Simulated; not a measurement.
## Na interstitial in Te2W

All numbers below come from DFT PBE+D3(BJ), scalar-relativistic, plane waves, PAW. (420 eV cutoff, 2×2×2 k-mesh, Gaussian smearing of 0.01 eV, collinear spin in charge 0 alone)

Host crystal, relaxed:

```yaml
crystal:
  lattice:
    - [3.49990, 0.00000, 0.00000]
    - [-1.74995, 3.03100, 0.00000]
    - [0.00000, 0.00000, 13.74281]
  atoms:
    - { symbol: Te, position: [0.33333, 0.66667, 0.88284] }
    - { symbol: Te, position: [0.66667, 0.33333, 0.11716] }
    - { symbol: Te, position: [0.66667, 0.33333, 0.38284] }
    - { symbol: Te, position: [0.33333, 0.66667, 0.61716] }
    - { symbol: W, position: [0.33333, 0.66667, 0.25000] }
    - { symbol: W, position: [0.66667, 0.33333, 0.75000] }
```

Supercell of 42 atoms, rows in host cell vectors: -1 -3 0; 3 2 0; 0 0 1. Atoms relax at the host's cell, keeping the symmetry that the supercell leaves at the site. The cell is small, so energies carry finite-size errors of tenths of an eV. The host's Kohn–Sham gap is 0.69 eV. Atoms are taken from and returned to the elements' standard states. Charged cells are corrected for image charges with the computed static dielectric tensor (mean 17.6) and aligned with the host's potential at far atoms (alignment terms reach 0.11 eV). No band-filling term is added, and the Fermi level counts from the host's valence band top.

Spin-orbit coupling is left out, which matters for the bands and energies of heavy elements. Starting moments were lost in some runs.

Defect: Na interstitial set at (0.000, 0.000, 0.000) of the host cell. Before relaxation its nearest neighbours are 6 Te at 2.58 Å.

| charge | E_f at the valence band top (eV) | over the neutral state (eV) | moment (μB) | largest move (Å) | atoms near the site |
| --- | --- | --- | --- | --- | --- |
| +1 | 0.23 | -0.81 | 0.00 | 0.19 | 6 Te at 2.77 Å |
| 0 | 1.03 | 0.00 | 0.00 | 0.20 | 6 Te at 2.77 Å |

Among the charges computed the stable one is +1 at the valence band top and stays so across the gap. In charge 0 the extra carrier would gain by moving to a band edge of the host, so it isn't bound in the gap. In charge 0 the cell has partly filled bands: a level of the defect may be part filled, the carrier may sit in the host's bands, or levels may cross between the k points, so transitions that involve it are doubtful. Other sites of the defect weren't tried.

Wall-clock times, where recorded: PBE+D3(BJ) cell relaxation, 8.7 s on one thread of Intel Xeon at 2.3 GHz; PBE+D3(BJ) single point (42 atoms), 31 s on 4 threads of Arm Neoverse V2; PBE+D3(BJ) relaxation (2 runs, 43 atoms), 2.3 to 14 min each on 4 threads of Intel Xeon Platinum 8488C (Sapphire Rapids). Launch command of the longest: `dft run input.yaml --threads 4 --pin off --max-ram 10240MiB --backend cpu --events-out ev --progress --plain --runs-dir out`. The times give a sense of scale, and aren't a controlled comparison. The machines were shared, so the times are rough. The program was a development build.
